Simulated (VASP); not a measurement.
# AgO (C2/c) in VASP: band structure with revPBE+D3(BJ)

Aim: the band structure of AgO with revPBE+D3(BJ).

Program: VASP 6.6.1. These are calculated values, not measurements. Logs are shortened: lines on timing, memory, paths and dates and some standing lists are left out, and cuts for length are marked.

## (1) The crystal as given

The structure is monoclinic, space group C2/c (No. 15). The conventional cell has a = 5.852 Å, b = 3.478 Å, c = 5.495 Å, α = 90.00°, β = 107.50°, γ = 90.00°. Around Ag (site symmetry -1) lie 2 O at 2.04 Å. O (site symmetry 2) has 2 Ag at 2.04 Å as nearest neighbours.

## (2) Band structure, revPBE+D3(BJ)

Contents of INCAR:

```
ALGO = Fast
EDIFF = 1E-6
ENCUT = 520
GGA = RE
ISIF = 2
ISMEAR = 0
IVDW = 12
LASPH = T
LCHARG = F
LMAXMIX = 4
LREAL = F
LWAVE = F
NBANDS = 25
NELM = 60
PREC = Accurate
SIGMA = 0.1
```

Contents of KPOINTS:

```
k-points
0
Gamma
  9 9 5
```

Contents of POSCAR:

```
AgO
1.0
    2.9260000000     -1.7390000000      0.0000000000
    2.9260000000      1.7390000000      0.0000000000
   -1.6523783683      0.0000000000      5.2406746444
Ag O
2 2
Direct
    0.5000000000      0.0000000000      0.5000000000
    0.0000000000      0.5000000000      0.0000000000
    0.0840000000      0.9160000000      0.7500000000
    0.9160000000      0.0840000000      0.2500000000
```

Contents of KPOINTS_OPT:

```
path GYFLI,I1ZF1,YX1,XGN,MG
15
line-mode
reciprocal
 0.0000000000  0.0000000000  0.0000000000  G
 0.5000000000  0.5000000000 -1.0000000000  Y

 0.5000000000  0.5000000000 -1.0000000000  Y
 0.4026252853  0.4026252853 -1.1626489896  F

 0.4026252853  0.4026252853 -1.1626489896  F
 0.5000000000  0.5000000000 -0.5000000000  L

 0.5000000000  0.5000000000 -0.5000000000  L
 0.6840057968  0.3159942032 -0.5000000000  I

 0.3159942032 -0.3159942032  0.5000000000  I1
 0.0000000000  0.0000000000  0.5000000000  Z

 0.0000000000  0.0000000000  0.5000000000  Z
 0.5973747147  0.5973747147  0.1626489896  F1

 0.5000000000  0.5000000000 -1.0000000000  Y
 0.6049869634  0.3950130366 -1.0000000000  X1

 0.3950130366 -0.3950130366  0.0000000000  X
 0.0000000000  0.0000000000  0.0000000000  G

 0.0000000000  0.0000000000  0.0000000000  G
 0.5000000000  0.0000000000 -0.5000000000  N

 0.5000000000  0.0000000000  0.0000000000  M
 0.0000000000  0.0000000000  0.0000000000  G
```

Potentials or basis: VASP PAW PBE potentials, release 64 (Ag, O).

On the command line:

```
cat potpaw_PBE.64/Ag/POTCAR potpaw_PBE.64/O/POTCAR > POTCAR
mpirun -np 1 vasp_std > vasp.out
```

OUTCAR:

```text
EDIFF = 1E-6
   ENCUT = 520
   GGA = RE
   ISIF = 2
   ISMEAR = 0
   IVDW = 12
   LASPH = T
   LREAL = F
   NELM = 60
   PREC = Accurate
 IVDW          = 12

 ion  position               nearest neighbor table
   1  0.500  0.000  0.500-   3 2.04   4 2.04   4 2.36   3 2.36   2 3.25   2 3.25   2 3.25   2 3.25
                             2 3.36   2 3.36
   2  0.000  0.500  0.000-   4 2.04   3 2.04   4 2.36   3 2.36   1 3.25   1 3.25   1 3.25   1 3.25
                             1 3.36   1 3.36
   3  0.084  0.916  0.750-   2 2.04   1 2.04   2 2.36   1 2.36
   4  0.916  0.084  0.250-   1 2.04   2 2.04   2 2.36   1 2.36

  LATTYP: Found a base centered monoclinic cell.
 ALAT       =     5.8520000000
 B/A-ratio  =     0.5943267259
 C/A-ratio  =     0.9389952153
 COS(beta)  =    -0.3007057995

  Lattice vectors:

 A1 = (   2.9260000000,  -1.7390000000,   0.0000000000)
 A2 = (   2.9260000000,   1.7390000000,   0.0000000000)
 A3 = (  -1.6523783683,   0.0000000000,   5.2406746444)

Analysis of symmetry for initial positions (statically):
=====================================================================
 Subroutine PRICEL returns:
 Original cell was already a primitive cell.

 Routine SETGRP: Setting up the symmetry group for a
 base centered monoclinic supercell.

 Subroutine GETGRP returns: Found  4 space group operations
 (whereof  2 operations were pure point group operations)
 out of a pool of  4 trial point group operations.

The static configuration has the point symmetry S_2 .
 The point group associated with its full space group is C_2h.

Analysis of symmetry for dynamics (positions and initial velocities):
=====================================================================
 Subroutine PRICEL returns:
 Original cell was already a primitive cell.

 Routine SETGRP: Setting up the symmetry group for a
 base centered monoclinic supercell.

 Subroutine GETGRP returns: Found  4 space group operations
 (whereof  2 operations were pure point group operations)
 out of a pool of  4 trial point group operations.

The dynamic configuration has the point symmetry S_2 .
 The point group associated with its full space group is C_2h.

 Subroutine INISYM returns: Found  4 space group operations
 (whereof  2 operations are pure point group operations),
 and found     1 'primitive' translations

----------------------------------------------------------------------------------------

                                     Primitive cell

  volume of cell :      53.3324

  direct lattice vectors                    reciprocal lattice vectors
     2.926000000 -1.739000000  0.000000000     0.170881750 -0.287521564  0.053878809
     2.926000000  1.739000000  0.000000000     0.170881750  0.287521564  0.053878809
    -1.652378368  0.000000000  5.240674644     0.000000000  0.000000000  0.190815127

  length of vectors
     3.403762183  3.403762183  5.495000000     0.338780384  0.338780384  0.190815127

  position of ions in fractional coordinates (direct lattice)
     0.500000000  0.000000000  0.500000000
     0.000000000  0.500000000  0.000000000
     0.084000000  0.916000000  0.750000000
     0.916000000  0.084000000  0.250000000

  ion indices of the primitive-cell ions
   primitive index   ion index
                 1           1
                 2           2
                 3           3
                 4           4

----------------------------------------------------------------------------------------

 KPOINTS: k-points

Automatic generation of k-mesh.
 Grid dimensions read from file:
 generate k-points for:    9    9    5

 Generating k-lattice:

  Cartesian coordinates                     Fractional coordinates (reciprocal lattice)
     0.018986861 -0.031946840  0.005986534     0.111111111  0.000000000  0.000000000
     0.018986861  0.031946840  0.005986534     0.000000000  0.111111111  0.000000000
     0.000000000  0.000000000  0.038163025     0.000000000  0.000000000  0.200000000

  Length of vectors
     0.037642265  0.037642265  0.038163025

  Shift w.r.t. Gamma in fractional coordinates (k-lattice)
     0.000000000  0.000000000  0.000000000

 Subroutine IBZKPT returns following result:
 ===========================================

 Found    115 irreducible k-points:

 Following reciprocal coordinates:
            Coordinates               Weight
  0.000000  0.000000  0.000000      1.000000
  0.111111  0.000000 -0.000000      4.000000
  0.222222 -0.000000 -0.000000      4.000000
  0.333333  0.000000 -0.000000      4.000000
  0.444444 -0.000000 -0.000000      4.000000
  0.111111  0.111111 -0.000000      2.000000
[... 16 lines left out ...]
 -0.333333  0.333333  0.000000      2.000000
  0.444444  0.444444 -0.000000      2.000000
 [... further k-points ...]
   k-points           NKPTS =    115   k-points in BZ     NKDIM =    115   number of bands    NBANDS=     25
   number of dos      NEDOS =    301   number of ions     NIONS =      4
   total plane-waves  NPLWV =  32928
   dimension x,y,z NGX =    28 NGY =   28 NGZ =   42
   dimension x,y,z NGXF=    56 NGYF=   56 NGZF=   84
   ions per type =               2   2
   NGX,Y,Z   is equivalent  to a cutoff of  13.68, 13.68, 12.71 a.u.
   NGXF,Y,Z  is equivalent  to a cutoff of  27.35, 27.35, 25.41 a.u.
 SYSTEM =  unknown system
   PREC   = accura    normal or accurate (medium, high low for compatibility)
   ISTART =      0    job   : 0-new  1-cont  2-samecut
   ICHARG =      2    charge: 1-file 2-atom 10-const
   ISPIN  =      1    spin polarized calculation?
   LNONCOLLINEAR =      F non collinear calculations
   LSORBIT =      F    spin-orbit coupling
   LASPH  =      T    aspherical Exc in radial PAW
   ENCUT  =  520.0 eV  38.22 Ry    6.18 a.u.   6.33  6.33 10.22*2*pi/ulx,y,z
   NELM   =     60;   NELMIN=  2; NELMDL= -5     # of ELM steps
   EDIFF  = 0.1E-05   stopping-criterion for ELM
   LREAL  =      F    real-space projection
   EDIFFG = 0.1E-04   stopping-criterion for IOM
   NSW    =      0    number of steps for IOM
   IBRION =     -1    ionic relax: 0-MD 1-quasi-New 2-CG
   NFREE  =      0    steps in history (QN), initial steepest desc. (CG)
   ISIF   =      2    stress and relaxation
   ISYM   =      2    0-nonsym 1-usesym 2-fastsym
   POTIM  = 0.5000    time-step for ionic-motion
   TEBEG  =    0.0;   TEEND  =   0.0 temperature during run
   PSTRESS=    0.0 pullay stress
   NELECT =      34.0000    total number of electrons
   NUPDOWN=      -1.0000    fix difference up-down
   EMIN   =  10.00;   EMAX   =-10.00  energy-range for DOS
   EFERMI =   0.00;   METHOD = LEGACY
   ISMEAR =     0;   SIGMA  =   0.10  broadening in eV -4-tet -1-fermi 0-gaus
   EFERMI_NEDOS =   21; number of points for ismear=-14 and -15
   IALGO  =     68    algorithm
   IMIX   =      4    mixing-type and parameters
     AMIX     =   0.40;   BMIX     =  1.00
     AMIX_MAG =   1.60;   BMIX_MAG =  1.00
  volume/ion in A,a.u.               =      13.33        89.98
  Fermi-wavevector in a.u.,A,eV,Ry     =   1.408978  2.662582 27.010531  1.985218
  Thomas-Fermi vector in A             =   2.531080
   LORBIT       =      0    0 simple, 1 ext, 2 COOP (PROOUT), +10 PAW based schemes
   GGA     = RE    functional components
   LHFCALC =     F    Hartree Fock is set to
   AEXX    =    0.0000 exact exchange contribution
   IVDW    =    12    specifies the selected vdW correction
   LEPSILON=     F    determine dielectric tensor
   LRPA    =     F    only Hartree local field effects (RPA)
 non-spin polarized calculation
 RMM-DIIS sequential band-by-band and
 Gauss-broadening in eV      SIGMA  =   0.10
  energy-cutoff  :      520.00
  volume of cell :       53.33
 maximum number of plane-waves:      1451
 NGX is ok and might be reduce to    28
   NGX = 13   NGY = 13   NGZ = 21

 number of electron      34.0000003 magnetization

 Free energy of the ion-electron system (eV)
  ---------------------------------------------------
  ext. energy  EPLUGINS =         0.00000000
  ---------------------------------------------------
  free energy    TOTEN  =       -13.84881430 eV

  energy without entropy =      -13.84004701  energy(sigma->0) =      -13.84443066

 E-fermi :   5.5093     XC(G=0): -11.2922

 val. band max:        5.4896813303   @ k =   0.4444   0.3333   0.4000
 cond. band min:       5.5134582118   @ k =   0.0000   0.0000   0.2000
 fundamental gap:      0.0237768815
 Fermi energy:         5.5092722281

 k-point     1 :       0.0000    0.0000    0.0000
  band No.  band energies     occupation
      1     -13.0349      2.00000
      2     -12.0489      2.00000
      3      -1.4164      2.00000
      4      -0.6674      2.00000
      5      -0.0708      2.00000
      6       1.6025      2.00000
[... 17 lines left out ...]
     24      19.5848      0.00000
     25      22.7731      0.00000

 k-point     2 :       0.1111    0.0000   -0.0000
  band No.  band energies     occupation
      1     -12.9840      2.00000
      2     -12.0615      2.00000
      3      -1.2984      2.00000
      4      -0.6262      2.00000
      5      -0.0036      2.00000
      6       1.2949      2.00000
[... 17 lines left out ...]
     24      19.3695      0.00000
     25      21.7042      0.00000

 k-point     3 :       0.2222   -0.0000   -0.0000
  band No.  band energies     occupation
      1     -12.8521      2.00000
      2     -12.0920      2.00000
      3      -1.0160      2.00000
      4      -0.5307      2.00000
      5       0.1222      2.00000
      6       0.6736      2.00000
[... 552 lines left out ...]
 k-point    23 :      -0.3333    0.3333    0.0000
  band No.  band energies     occupation
      1     -12.4807      2.00000
      2     -12.1872      2.00000
      3      -0.7476      2.00000
      4      -0.2106      2.00000
      5       0.0401      2.00000
      6       0.1793      2.00000
[... 17 lines left out ...]
     24      15.9360      0.00000
     25      18.3569      0.00000

 k-point    24 :       0.4444    0.4444   -0.0000
  band No.  band energies     occupation
      1     -12.3616      2.00000
      2     -12.3490      2.00000
      3      -1.1547      2.00000
      4      -0.2761      2.00000
      5       0.2227      2.00000
      6       0.7285      2.00000
[... 17 lines left out ...]
     24      17.1937      0.00000
     25      19.1945      0.00000

 [... further k-points ...]

------------------------ aborting loop because EDIFF is reached ----------------------------------------

 Edisp (eV)   -2.30959

 E8    (eV) :    -1.5474

  FORCE on cell =-STRESS in cart. coord.  units (eV):
  Direction    XX          YY          ZZ          XY          YZ          ZX
  --------------------------------------------------------------------------------------
  -------------------------------------------------------------------------------------
  Total      -1.65609     1.18125     1.61921     0.00000     0.00000     2.37614
  in kB     -49.75112    35.48626    48.64315     0.00000     0.00000    71.38239
  external pressure =       11.46 kB  Pullay stress =        0.00 kB

 VOLUME and BASIS-vectors are now :
 -----------------------------------------------------------------------------
  energy-cutoff  :      520.00
  volume of cell :       53.33
      direct lattice vectors                 reciprocal lattice vectors
     2.926000000 -1.739000000  0.000000000     0.170881750 -0.287521564  0.053878809
     2.926000000  1.739000000  0.000000000     0.170881750  0.287521564  0.053878809
    -1.652378368  0.000000000  5.240674644     0.000000000  0.000000000  0.190815127

 POSITION                                       TOTAL-FORCE (eV/Angst)
 -----------------------------------------------------------------------------------
      0.63681     -0.86950      2.62034        -0.000000     -0.000000      0.000000
      1.46300      0.86950      0.00000        -0.000000     -0.000000      0.000000
      1.68672      1.44685      3.93051        -0.000000     -0.789176      0.000000
      2.51291     -1.44685      1.31017         0.000000      0.789176     -0.000000
 -----------------------------------------------------------------------------------
    total drift:                               -0.000000      0.000000      0.000000

  FREE ENERGIE OF THE ION-ELECTRON SYSTEM (eV)
  ---------------------------------------------------
  free  energy   TOTEN  =       -16.1584001044 eV

  energy  without entropy=      -16.1496328155  energy(sigma->0) =      -16.15401646
```

It took 3.5 min on 1 thread of Intel Xeon Platinum 8259CL at 2.50GHz (Skylake/Cascade Lake), shared host; peak memory 0.35 GiB.

What came out:

```yaml
Free_energy: -16.1584 eV
Pressure: 1.1 GPa
Largest_force: 0.789 eV/Å
Band_gap_along_the_path: none (metal or under the smearing width)
Dispersion_energy_per_atom: -0.577 eV
```

Forces in eV/Å, atoms in the order of the input:
```
Ag   0.000  0.000  0.000
Ag   0.000  0.000  0.000
O    0.000 -0.789  0.000
O    0.000  0.789  0.000
```

Stress tensor (GPa, compression positive):
```
-4.98  0.00  7.14
 0.00  3.55  0.00
 7.14  0.00  4.86
```

Levels at the corners of the path, in eV from the Fermi level:
```csv
point,band 13,band 14,band 15,band 16,band 17,band 18,band 19,band 20,band 21,band 22
Γ,-2.83,-2.48,-1.76,-1.37,-0.24,1.00,1.74,5.21,8.31,12.73
Y,-2.79,-2.66,-2.57,-1.74,-0.09,0.66,4.43,6.65,7.68,8.18
Y,-2.79,-2.66,-2.57,-1.74,-0.09,0.66,4.43,6.65,7.68,8.18
F,-2.53,-2.20,-1.73,-1.71,-0.54,0.51,4.54,7.25,7.94,8.40
F,-2.53,-2.20,-1.73,-1.71,-0.54,0.51,4.54,7.25,7.94,8.40
L,-2.20,-2.20,-1.39,-1.39,-0.48,-0.48,5.95,5.95,8.04,8.04
L,-2.20,-2.20,-1.39,-1.39,-0.48,-0.48,5.95,5.95,8.04,8.04
I,-2.07,-2.07,-1.55,-1.55,-0.41,-0.41,6.67,6.67,7.42,7.42
I1,-2.07,-2.07,-1.55,-1.55,-0.41,-0.41,6.67,6.67,7.42,7.42
Z,-2.35,-2.35,-1.51,-1.51,0.27,0.27,3.61,3.61,11.99,11.99
Z,-2.35,-2.35,-1.51,-1.51,0.27,0.27,3.61,3.61,11.99,11.99
F1,-2.53,-2.20,-1.73,-1.71,-0.54,0.51,4.54,7.25,7.94,8.40
Y,-2.79,-2.66,-2.57,-1.74,-0.09,0.66,4.43,6.65,7.68,8.18
X1,-2.69,-2.45,-1.83,-1.58,-0.93,0.65,5.65,7.22,7.44,8.11
X,-2.69,-2.45,-1.83,-1.58,-0.93,0.65,5.65,7.22,7.44,8.11
Γ,-2.83,-2.48,-1.76,-1.37,-0.24,1.00,1.74,5.21,8.31,12.73
Γ,-2.83,-2.48,-1.76,-1.37,-0.24,1.00,1.74,5.21,8.31,12.73
N,-3.00,-2.83,-2.71,-1.68,0.15,0.72,5.27,6.84,7.01,7.41
M,-2.37,-1.88,-1.49,-1.39,-0.19,0.21,5.14,6.32,6.80,9.66
Γ,-2.83,-2.48,-1.76,-1.37,-0.24,1.00,1.74,5.21,8.31,12.73
```

Caveat: the PAW data sets were made with another functional, which shifts forces and pressure a little; pairwise dispersion overbinds metals, which lowers pressure and volume.
